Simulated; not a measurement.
What is wrong with this input? (TiCo$_{2}$)

The input below was meant for crystalline TiCo$_{2}$, with r2SCAN, plane waves and PAW.

```yaml
crystal:
  lattice:
    - [0.0, 3.352, 3.352]
    - [3.352, 0.0, 3.352]
    - [3.352, 3.352, 0.0]
  atoms:
    - { symbol: Ti, position: [0.125, 0.625, 0.125], spin: -0.73 }
    - { symbol: Ti, position: [0.75, 0.75, 0.75], spin: -0.73 }
    - { symbol: Co, position: [0.125, 0.125, 0.125], spin: 1.71 }
    - { symbol: Co, position: [0.625, 0.125, 0.125], spin: 1.71 }
    - { symbol: Co, position: [0.125, 0.125, 0.625], spin: 1.71 }
    - { symbol: Co, position: [0.5, 0.5, 0.5], spin: 1.71 }
basis:
  ecutwfc: 500
kpoints:
  mp_grid: { grid: [10, 10, 10] }
hamiltonian:
  xc: r2scan
scf:
  occupations: { method: gaussian, width: 0.1 }
  max_iter: 52
output:
  forces: true
  stress: true
  eigenvalues: true
  populations: true
magnetization:
  spin_polarized: true
```

Command:

```bash
dft run input.yaml --threads 1 --pin off --max-ram 2560MiB --backend cpu --events-out ev --progress --plain --runs-dir out
```

Output, shortened (HF is the Harris–Foulkes energy, dr2 the density residual in eV):

```text
Symmetry: 6 space group operations
Space group: R3m (ITA 160), of the structure as read, at distance tolerance 4.2e-5 Å
k-points: 116 of 1000 (time reversal used)
PAW frozen core: Ti, regenerated for the run's functional (the file was generated under x = pbe(κ = 0.804, μ = 0.2195), c = pbe(β = 0.0667))
PAW frozen core: Co, regenerated for the run's functional (the file was generated under x = pbe(κ = 0.804, μ = 0.2195), c = pbe(β = 0.0667))
Initial density: superposition of atomic densities
Starting moments: Σ|m| = 8.3 μB on 6 of 6 sites
SCF iter   1: HF=-25533.327954 eV  Δρ=6.53e-2 (↑3.30e-2 ↓6.53e-2) dr2=5.08e0  dr2_τ=4.92e-2  dr2_m=3.02e-1  M=4.684 μB ∫|m|=7.979 μB
spin=Collinear: Kerker preconditioning applied to the charge; magnetization (m = ρ↑ − ρ↓) channel mixes plain (no charge-response kernel on spin).
SCF iter   2: HF=-25532.439544 eV  Δρ=2.50e-2 (↑2.20e-2 ↓2.50e-2) dr2=2.20e0  dr2_τ=2.45e-2  dr2_m=2.52e-2  M=4.332 μB ∫|m|=8.282 μB  κ⁻¹=1.0e0(r=1)
SCF iter   3: HF=-25533.566768 eV  Δρ=1.85e-2 (↑1.72e-2 ↓1.85e-2) dr2=1.51e0  dr2_τ=3.16e-3  dr2_m=5.74e-3  M=4.148 μB ∫|m|=8.374 μB  κ⁻¹=4.3e-2(r=2)
SCF iter   4: HF=-25535.192158 eV  Δρ=9.99e-3 (↑7.96e-3 ↓9.99e-3) dr2=4.17e-1  dr2_τ=1.49e-3  dr2_m=2.89e-3  M=3.873 μB ∫|m|=8.325 μB  κ⁻¹=1.3e-2(r=3)
   ...
SCF iter  21: HF=-25535.381773 eV  Δρ=5.25e-6 (↑3.60e-6 ↓5.25e-6) dr2=1.76e-8  dr2_τ=3.86e-10  dr2_m=1.38e-9  M=3.716 μB ∫|m|=8.132 μB  κ⁻¹=3.7e-5(r=8)
SCF iter  22: HF=-25535.381774 eV  Δρ=3.65e-6 (↑2.59e-6 ↓3.65e-6) dr2=1.13e-8  dr2_τ=1.63e-10  dr2_m=1.03e-9  M=3.716 μB ∫|m|=8.131 μB  κ⁻¹=8.5e-5(r=8)
SCF iter  23: F=-25535.381774 eV  HF=-25535.381774 eV  Δρ=5.65e-6 (↑1.91e-6 ↓5.65e-6) dr2=2.61e-8  dr2_τ=2.61e-10  dr2_m=5.30e-9  M=3.716 μB ∫|m|=8.131 μB
SCF 1 converged in 23 iterations: F = -25535.381774 eV  dr2 = 2.61e-8
this state was not tested for a lower state beside it, because the mixer in use, unlike msr1, does not test its closes by its own steps (another_mixer; see scf.mixing.algorithm and scf.lower_state_search)
SCF converged after 23 iterations
Magnetization: 3.7158 μB (47.8579 up, 44.1421 down)
Absolute magnetization: 8.1339 μB (∫|ρ↑−ρ↓|, with the PAW one-centre terms)
Per-site moments (μB) at R_I (Å): [(-0.5703, 0.9777), (-0.7218, 1.1464), (1.3620, 0.9777), (1.3620, 0.9777), (1.3620, 0.9777), (1.7925, 1.1464)]
Free energy (F): -25535.381774 eV
E sigma→0 (E₀):  -25535.369142 eV
Entropy (-TS):   -0.025264 eV (-4.211 meV/atom)
Fermi energy:    17.074709 eV
--- Forces (eV/Å), atoms counted from 1 ---
  atom   1  Ti    -0.19014040     0.19014040    -0.19014040
  atom   2  Ti     0.40269384    -0.40269384     0.40269384
  atom   3  Co    -0.13313513     0.01803923    -0.13313513
  atom   4  Co    -0.13313513     0.13313513    -0.01803923
  atom   5  Co    -0.01803923     0.13313513    -0.13313513
  atom   6  Co     0.07175618    -0.07175618     0.07175618
--- Stress (GPa, compression-positive) ---
        0.208433       1.847731      -1.847731
        1.847731       0.208433       1.847731
       -1.847731       1.847731       0.208433
  P = ⅓ Tr σ = 0.2084 GPa (2.084 kbar)
```

Task: The run finished without an error. What is wrong all the same?

Result: The fault is two atoms' positions swapped. Two unlike atoms sit on each other's sites. The cure is the atoms on their own sites.

Mended input, as a difference (which also takes the iteration limit of the reference run):

```diff
 crystal:
   atoms:
-    - { symbol: Ti, position: [0.125, 0.625, 0.125], spin: -0.73 }
-    - { symbol: Ti, position: [0.75, 0.75, 0.75], spin: -0.73 }
-    - { symbol: Co, position: [0.125, 0.125, 0.125], spin: 1.71 }
-    - { symbol: Co, position: [0.625, 0.125, 0.125], spin: 1.71 }
-    - { symbol: Co, position: [0.125, 0.125, 0.625], spin: 1.71 }
-    - { symbol: Co, position: [0.5, 0.5, 0.5], spin: 1.71 }
+    - { symbol: Ti, position: [0.5, 0.5, 0.5], spin: -0.75 }
+    - { symbol: Ti, position: [0.75, 0.75, 0.75], spin: -0.75 }
+    - { symbol: Co, position: [0.125, 0.125, 0.125], spin: 1.7 }
+    - { symbol: Co, position: [0.625, 0.125, 0.125], spin: 1.7 }
+    - { symbol: Co, position: [0.125, 0.125, 0.625], spin: 1.7 }
+    - { symbol: Co, position: [0.125, 0.625, 0.125], spin: 1.7 }
 scf:
-  max_iter: 52
```

The mended run converges, with a pressure of -1.32 GPa, no gap, site moments (μB) Ti -0.67 (×2), Co +1.55 (×4). The faulty run's energy lay 161 meV per atom higher. The faulty run also carried warnings: stability check not made.

The mended run took 2.2 min on 1 thread of Intel(R) Xeon(R) Processor @ 2.70GHz, with other jobs on the host, peak memory 0.88 GiB.